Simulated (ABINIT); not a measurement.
SnS2 (Berndtite-2T):

```xyz
3
Lattice="3.6390 0.0000 0.0000 -1.8195 3.1515 0.0000 0.0000 0.0000 5.8680" Properties=species:S:1:pos:R:3 pbc="T T T"
Sn    0.0000    0.0000    0.0000
S     1.8195    1.0505    4.4010
S     0.0000    2.1010    1.4670
```

Base run:

* Program: ABINIT 10.8.3 (patched build)
* Functional: HSE06
* Potentials or basis: SPMS NC PBE v1.0
* Cutoff: 490 eV
* k mesh: 6 × 6 × 4
* Occupations: fixed
* Spin: no spin polarisation

Its results: band gap on the k mesh 2.21 eV, indirect (least direct gap 2.58 eV); pressure 0.2 GPa; largest force 0.250 eV/Å.

Q: The run is repeated on the same cell with these changes: functional from HSE06 to PBE. What comes out?

A: Band gap on the k mesh 1.42 eV, indirect (least direct gap 1.91 eV); pressure 4.0 GPa; largest force 0.262 eV/Å.

HSE06 gives the wider gap, since exact exchange removes part of the self-interaction.

Caveats: spin-orbit coupling is left out, which moves the levels of the heavy elements; this functional lacks dispersion, which binds the layers, so the pressure and a relaxed spacing across them are unreliable; Libxc's HSE differs a little from that of other programs (some runs); the potentials were made for another functional, which shifts forces and pressure (some runs).

A k mesh can miss the band edges.

Wall-clock times with 3 atoms in the input: PBE single point, 2.6 s; HSE06 single point, 17 min. They ran on 8 MPI ranks of Intel Xeon 6975P-C (Granite Rapids). Launch command: `mpirun --bind-to none -np 8 abinit run.abi > log 2>&1`. Each time covers all that its run computed. The hosts were shared with other jobs, which can slow a run.
